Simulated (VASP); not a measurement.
# ZnSe (P6_3mc) in VASP: equation of state, part 2 of 2

VASP 6.6.1.

### 3 Equation of state, PBE, 21.50 Å³/atom (volume scaled by 0.96)

INCAR

```
PREC = Accurate
ENCUT = 520
EDIFF = 1E-7
ISMEAR = -1
SIGMA = 0.05
LREAL = F
LASPH = T
NELM = 80
ALGO = Normal
ISIF = 2
LWAVE = F
LCHARG = F
GGA = PE
NBANDS = 26
```

KPOINTS

```
Automatic mesh
0
Gamma
  8 8 4
```

POSCAR

```
ZnSe
1.0
    3.9262096223      0.0000000000      0.0000000000
   -1.9631048112      3.4001972736      0.0000000000
    0.0000000000      0.0000000000      6.4417459382
Se Zn
2 2
Direct
    0.6666666667      0.3333333333      0.8850000000
    0.3333333333      0.6666666667      0.3850000000
    0.6666666667      0.3333333333      0.5000000000
    0.3333333333      0.6666666667      0.0000000000
```

Potentials or basis: VASP PAW PBE potentials, release 64 (Se, Zn).

Run with:

```sh
> cat potpaw_PBE.64/Se/POTCAR potpaw_PBE.64/Zn/POTCAR > POTCAR
> mpirun -np 1 vasp_std > vasp.out
```

Wall time 47 s (1 thread of Intel Xeon Platinum 8488C (Sapphire Rapids), shared host); peak memory 0.22 GiB.

The run converged. Its results:

```
Free energy            : -11.8501 eV
Pressure               : 6.9 GPa
Largest force          : 0.421 eV/Å
Band gap on the k mesh : 1.62 eV, direct
```

### 4 Equation of state, PBE, 21.95 Å³/atom (volume scaled by 0.98)

INCAR

```
SYSTEM = ZnSe
  PREC = Accurate
  ENCUT = 520
  EDIFF = 1E-7
  ISMEAR = -1
  SIGMA = 0.05
  LREAL = .False.
  LASPH = .True.
  NELM = 60
  ALGO = Normal
  ISIF = 2
  LWAVE = .False.
  LCHARG = .False.
  GGA = PE
  NBANDS = 26
```

KPOINTS

```
Automatic mesh
0
Gamma
  8 8 4
  0 0 0
```

POSCAR

```
ZnSe
1.0
    3.9532877857      0.0000000000      0.0000000000
   -1.9766438929      3.4236476510      0.0000000000
    0.0000000000      0.0000000000      6.4861731761
Se Zn
2 2
Direct
    0.6666666667      0.3333333333      0.8850000000
    0.3333333333      0.6666666667      0.3850000000
    0.6666666667      0.3333333333      0.5000000000
    0.3333333333      0.6666666667      0.0000000000
```

Potentials or basis: VASP PAW PBE potentials, release 64 (Se, Zn).

Run with:

```sh
> cat potpaw_PBE.64/Se/POTCAR potpaw_PBE.64/Zn/POTCAR > POTCAR
> mpirun -np 1 vasp_std > vasp.out
```

OUTCAR:

```text
SYSTEM = ZnSe
   PREC = Accurate
   ENCUT = 520
   EDIFF = 1E-7
   ISMEAR = -1
   LREAL = .False.
   LASPH = .True.
   NELM = 60
   ISIF = 2
   GGA = PE

 ion  position               nearest neighbor table
   1  0.667  0.333  0.885-   4 2.40   4 2.40   4 2.40   3 2.50
   2  0.333  0.667  0.385-   3 2.40   3 2.40   3 2.40   4 2.50
   3  0.667  0.333  0.500-   2 2.40   2 2.40   2 2.40   1 2.50
   4  0.333  0.667  0.000-   1 2.40   1 2.40   1 2.40   2 2.50

  LATTYP: Found a hexagonal cell.
 ALAT       =     3.9532877857
 C/A-ratio  =     1.6407035176

  Lattice vectors:

 A1 = (   3.9532877857,   0.0000000000,   0.0000000000)
 A2 = (  -1.9766438929,   3.4236476510,   0.0000000000)
 A3 = (   0.0000000000,   0.0000000000,   6.4861731761)

Analysis of symmetry for initial positions (statically):
=====================================================================
 Subroutine PRICEL returns:
 Original cell was already a primitive cell.

 Routine SETGRP: Setting up the symmetry group for a
 hexagonal supercell.

 Subroutine GETGRP returns: Found 12 space group operations
 (whereof  6 operations were pure point group operations)
 out of a pool of 24 trial point group operations.
[... 174 lines left out ...]

 E-fermi :   2.7306     XC(G=0):  -9.4803

 val. band max:        1.9444314270   @ k =   0.0000   0.0000   0.0000
 cond. band min:       3.4666303309   @ k =   0.0000   0.0000   0.0000
 fundamental gap:      1.5221989039
 Fermi energy:         2.7306080863

 k-point     1 :       0.0000    0.0000    0.0000
  band No.  band energies     occupation
      1     -11.5795      2.00000
      2     -10.7491      2.00000
      3      -4.7692      2.00000
      4      -4.7692      2.00000
      5      -4.7159      2.00000
      6      -4.7159      2.00000
[... 859 lines left out ...]
     25      10.9940      0.00000
     26      10.9940      0.00000

------------------------ aborting loop because EDIFF is reached ----------------------------------------

  FORCE on cell =-STRESS in cart. coord.  units (eV):
  Direction    XX          YY          ZZ          XY          YZ          ZX
  --------------------------------------------------------------------------------------
  -------------------------------------------------------------------------------------
  Total        3.3273625      3.3273625      1.8914166     -0.0000000      0.0000000      0.0000000
  in kB       60.7259981     60.7259981     34.5192807     -0.0000000      0.0000000      0.0000000
  external PRESSURE =      51.9904256 kB  Pullay stress =       0.0000000 kB

 VOLUME and BASIS-vectors are now :
 -----------------------------------------------------------------------------
  energy-cutoff  :      520.00
  volume of cell :       87.79
      direct lattice vectors                 reciprocal lattice vectors
     3.953287786  0.000000000  0.000000000     0.252954010  0.146043066  0.000000000
    -1.976643893  3.423647651  0.000000000     0.000000000  0.292086132  0.000000000
     0.000000000  0.000000000  6.486173176     0.000000000  0.000000000  0.154174114

 POSITION                                       TOTAL-FORCE (eV/Angst)
 -----------------------------------------------------------------------------------
      1.97664      1.14122      5.74026        -0.000000     -0.000000     -0.392156
     -0.00000      2.28243      2.49718         0.000000      0.000000     -0.392156
      1.97664      1.14122      3.24309         0.000000     -0.000000      0.392156
     -0.00000      2.28243      0.00000        -0.000000      0.000000      0.392156
 -----------------------------------------------------------------------------------
    total drift:                               -0.000000     -0.000001      0.000222

  FREE ENERGIE OF THE ION-ELECTRON SYSTEM (eV)
  ---------------------------------------------------
  free  energy   TOTEN  =       -11.9176610487 eV

  energy  without entropy=      -11.9176610433  energy(sigma->0) =      -11.91766105
```

stdout:

```text
POSCAR found type information on POSCAR SeZn
 POSCAR found :  2 types and       4 ions
 scaLAPACK will be used
 LDA part: xc-table for (Slater+PW92), standard interpolation
 POSCAR, INCAR and KPOINTS ok, starting setup
 FFT: planning ... GRIDC
 FFT: planning ... GRID_SOFT
 FFT: planning ... GRID
 WAVECAR not read
 entering main loop
```

Run time: 51 s. Hardware: 1 thread of Intel Xeon Platinum 8488C (Sapphire Rapids), shared host; peak memory 0.22 GiB.

Results:

```
Free energy            : -11.9177 eV
Pressure               : 5.2 GPa
Largest force          : 0.392 eV/Å
Band gap on the k mesh : 1.52 eV, direct
```

### 5 Equation of state, PBE, 22.84 Å³/atom (volume scaled by 1.02)

INCAR

```
SYSTEM = ZnSe
ALGO = Normal
EDIFF = 1E-7
ENCUT = 520
GGA = PE
ISIF = 2
ISMEAR = -1
LASPH = .TRUE.
LCHARG = .FALSE.
LREAL = .FALSE.
LWAVE = .FALSE.
NBANDS = 26
NELM = 80
PREC = Accurate
SIGMA = 0.05
```

KPOINTS

```
k-points
0
G
  8 8 4
  0 0 0
```

POSCAR

```
ZnSe
1.0
    4.0063583840      0.0000000000      0.0000000000
   -2.0031791920      3.4696081373      0.0000000000
    0.0000000000      0.0000000000      6.5732462934
Se Zn
2 2
Direct
    0.6666666667      0.3333333333      0.8850000000
    0.3333333333      0.6666666667      0.3850000000
    0.6666666667      0.3333333333      0.5000000000
    0.3333333333      0.6666666667      0.0000000000
```

Run with:

```sh
> cat potpaw_PBE.64/Se/POTCAR potpaw_PBE.64/Zn/POTCAR > POTCAR
> mpirun -np 1 vasp_std > vasp.out
```

It took 62 s on 1 thread of Intel Xeon Platinum 8488C (Sapphire Rapids), shared host; peak memory 0.22 GiB.

Results (log left out):

| Property | Result |
| --- | --- |
| Free energy | -12.0008 eV |
| Pressure | 2.3 GPa |
| Largest force | 0.340 eV/Å |
| Band gap on the k mesh | 1.35 eV, direct |

### 6 Equation of state, PBE, 23.29 Å³/atom (volume scaled by 1.04)

INCAR

```
  ALGO = Normal
  EDIFF = 1E-7
  ENCUT = 520
  GGA = PE
  ISIF = 2
  ISMEAR = -1
  LASPH = T
  LCHARG = F
  LREAL = F
  LWAVE = F
  NBANDS = 26
  NELM = 80
  PREC = Accurate
  SIGMA = 0.05
```

KPOINTS

```
k-points
0
Gamma
  8 8 4
```

POSCAR

```
ZnSe
1.0
    4.0323744272      0.0000000000      0.0000000000
   -2.0161872136      3.4921386916      0.0000000000
    0.0000000000      0.0000000000      6.6159309069
Se Zn
2 2
Direct
    0.6666666667      0.3333333333      0.8850000000
    0.3333333333      0.6666666667      0.3850000000
    0.6666666667      0.3333333333      0.5000000000
    0.3333333333      0.6666666667      0.0000000000
```

Potentials or basis: VASP PAW PBE potentials, release 64 (Se, Zn).

Run with:

```sh
> cat potpaw_PBE.64/Se/POTCAR potpaw_PBE.64/Zn/POTCAR > POTCAR
> mpirun -np 1 vasp_std > vasp.out
```

It took 82 s on 1 thread of Intel Xeon Platinum 8488C (Sapphire Rapids), shared host; peak memory 0.22 GiB.

Results (log left out):

| Property | Result |
| --- | --- |
| Free energy | -12.0197 eV |
| Pressure | 1.1 GPa |
| Largest force | 0.317 eV/Å |
| Band gap on the k mesh | 1.26 eV, direct |

### 7 Equation of state, PBE, 23.74 Å³/atom (volume scaled by 1.06)

INCAR

```
ALGO = Normal ; EDIFF = 1E-7
ENCUT = 520 ; GGA = PE
ISIF = 2 ; ISMEAR = -1
LASPH = T ; LCHARG = F
LREAL = F ; LWAVE = F
NBANDS = 26 ; NELM = 60
PREC = Accurate ; SIGMA = 0.05
```

KPOINTS is that of step 6.

POSCAR

```
ZnSe
1.0
    4.0580590332      0.0000000000      0.0000000000
   -2.0290295166      3.5143822129      0.0000000000
    0.0000000000      0.0000000000      6.6580717304
Se Zn
2 2
Direct
    0.6666666667      0.3333333333      0.8850000000
    0.3333333333      0.6666666667      0.3850000000
    0.6666666667      0.3333333333      0.5000000000
    0.3333333333      0.6666666667      0.0000000000
```

Run with:

```sh
> cat potpaw_PBE.64/Se/POTCAR potpaw_PBE.64/Zn/POTCAR > POTCAR
> mpirun -np 1 vasp_std > vasp.out
```

It took 53 s on 1 thread of Intel Xeon Platinum 8488C (Sapphire Rapids), shared host; peak memory 0.23 GiB.

It converged, with:

```yaml
Free_energy: -12.0255 eV
Pressure: 0.0 GPa
Largest_force: 0.294 eV/Å
Band_gap_on_the_k_mesh: 1.18 eV, direct
```

### 8 Equation of state, PBE

Potentials or basis: VASP PAW PBE potentials, release 64 (Se, Zn).

This step only gathers the single runs of the series.

Results:

* Equilibrium volume: 23.73 Å³/atom (rough: see the caveat)
* Bulk modulus at fixed shape and positions: 56 GPa (rough)

Energy against volume, from the lowest point:
```tsv
volume (Å³/atom)	energy (meV/atom)
21.051	65.74
21.499	43.85
21.947	26.95
22.395	14.54
22.843	6.17
23.291	1.45
23.739	0.00
```

Caveat: the minimum lies near or beyond the end of the volumes run; the cell was scaled at fixed shape and fractional positions, which overstates the stiffness of a crystal with free parameters, most of all of layers and chains.
